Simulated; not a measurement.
Runs of the program on NaMgF3. Symmetry: Pm-3m, No. 221, cubic system. Conventional cell: a = 3.951 Å, b = 3.951 Å, c = 3.951 Å, α = 90.00°, β = 90.00°, γ = 90.00°. Mg (site symmetry m-3m) is surrounded by 6 F at 1.98 Å. Na (site symmetry m-3m) is surrounded by 12 F at 2.79 Å. F (site symmetry 4/mmm) is surrounded by 2 Mg at 1.98 Å. The cell comes from a database or a generator and needn't be the stable form of this composition.

```csv
task,level,cutoff (eV),basis error allowed,gap on the mesh (eV),pressure (GPa)
band structure,r2SCAN,341,0.002 eV/atom,6.86,-3.6
band structure,PBEsol,340,0.002 eV/atom,5.87,-2.3
single point,PBEsol,370,0.001 eV/atom,5.87,-2.3
band structure,LDA,340,0.002 eV/atom,5.66,(a)
```

Alike in all rows: potentials or basis all-electron LAPW, scalar-relativistic; no spin polarisation; cell as given; k mesh 7 × 7 × 7; smearing fermi-dirac 0.05 eV.

Q: Estimate the missing entries.

A: (a) -6.4.

Caveats: an odd mesh through Γ misses points on the zone boundary, where band edges often lie (some runs).

Not every run made on this cell is shown here.

Run times: 4 timed runs behind this (inputs of 5 atoms) took 7.5 to 15 s of wall time each, on 4 threads of Intel Xeon Platinum 8259CL (Skylake/Cascade Lake) or Intel Xeon at 2.5 GHz (Skylake/Cascade Lake). The hosts were shared, and the program was a development build.
